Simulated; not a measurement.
SrCu2As2:

```
CELL_PARAMETERS angstrom
-2.09277 2.09277 5.41093
2.09277 -2.09277 5.41093
2.09277 2.09277 -5.41093
ATOMIC_POSITIONS crystal
Sr 0.00000 0.00000 0.00000
As 0.37027 0.37027 0.00000
As 0.62973 0.62973 0.00000
Cu 0.75000 0.25000 0.50000
Cu 0.25000 0.75000 0.50000
```

The cell is a database's computed one.

```yaml
Program: an electronic-structure code
Task: relaxation of cell and atoms
Functional: BLYP
Dispersion: D3(BJ)
Potentials_or_basis: built-in PAW
Cutoff: "420 eV (not typed: the program's choice for these potentials)"
k_mesh: 9 × 9 × 9
Occupations: fermi-dirac, width 0.05 eV
Spin: no spin polarisation
```

At the start: volume 18.96 Å³/atom.

Where does the relaxation end?

It ends after 7 steps and the volume is 18.38 Å³/atom (-3.1 %); space group I4/mmm (No. 139, to 0.05 Å).

The path:
| step | energy change (eV) | largest force (eV/Å) | volume (Å³) |
| --- | --- | --- | --- |
| 1 | 0.0000 | 0.2589 | 94.79 |
| 2 | -0.0289 | 0.0962 | 91.25 |
| 3 | -0.0305 | 0.0018 | 91.94 |
| 4 | -0.0306 | 0.0036 | 91.88 |
| 5 | -0.0299 | 0.0035 | 91.88 |
| 6 | -0.0300 | 0.0045 | 91.89 |
| 7 | -0.0300 | 0.0045 | 91.89 |

Final structure:
```
Sr As Cu
1.0
    -2.06438    2.06438    5.39025
     2.06438   -2.06438    5.39025
     2.06438    2.06438   -5.39025
Sr As Cu
1 2 2
Direct
  0.00000 0.00000 0.00000
  0.37393 0.37393 0.00000
  0.62607 0.62607 0.00000
  0.75000 0.25000 0.50000
  0.25000 0.75000 0.50000
```

Caveat: the plane-wave basis is chosen anew once the cell has moved, so the energies of steps on either side of that aren't comparable; the PAW data sets come from PBE, with cores solved anew for the run's functional, which leaves a small shift of forces and pressure.

The BLYP+D3(BJ) cell relaxation behind this (5 atoms in its input) needed 37 s on 2 threads of Intel Xeon Platinum 8488C (Sapphire Rapids), with a peak memory of 0.64 GiB. The command was `dft run input.yaml --threads 2 --pin off --max-ram 5632MiB --backend cpu --events-out ev --progress --plain --runs-dir out`. The host was shared, and the program was a development build.
